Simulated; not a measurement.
Input and command of a plane-wave DFT calculation:

```yaml
crystal:
  lattice:
    - [-2.1990276831, 2.1990276831, 5.1545536851]
    - [2.1990276831, -2.1990276831, 5.1545536851]
    - [2.1990276831, 2.1990276831, -5.1545536851]
  atoms:
    - { symbol: Sr, position: [0.0, 0.0, 0.0] }
    - { symbol: As, position: [0.62379278, 0.62379278, 0.0] }
    - { symbol: As, position: [0.37620722, 0.37620722, 0.0] }
    - { symbol: Pd, position: [0.75, 0.25, 0.5] }
    - { symbol: Pd, position: [0.25, 0.75, 0.5] }
basis:
  ecutwfc: 420
kpoints:
  mp_grid: { grid: [12, 12, 12] }
hamiltonian:
  xc: pbe
scf:
  occupations: { method: gaussian, width: 0.1 }
output:
  forces: true
  stress: true
  eigenvalues: true
relax:
  adjacent_minimum: "off"
  f_tol: 0.01
  max_steps: 80
  cell: { stress_tol: 0.05 }
```

```bash
dft run input.yaml --threads 1 --pin off --max-ram 2560MiB --backend cpu --events-out ev --progress --plain --runs-dir out
```

Processor: Arm Neoverse V2, 1 thread, on a host shared with other jobs.

How long does it run, and how much memory does it take?

About 3.1 min on 1 thread of Arm Neoverse V2, with other jobs on the host, peak memory 0.8 GiB. It solves 46 bands at 163 k points (the mesh reduced by symmetry) with about 2009 plane waves (on the last cell), in 32 SCF iterations over 5 ionic steps.
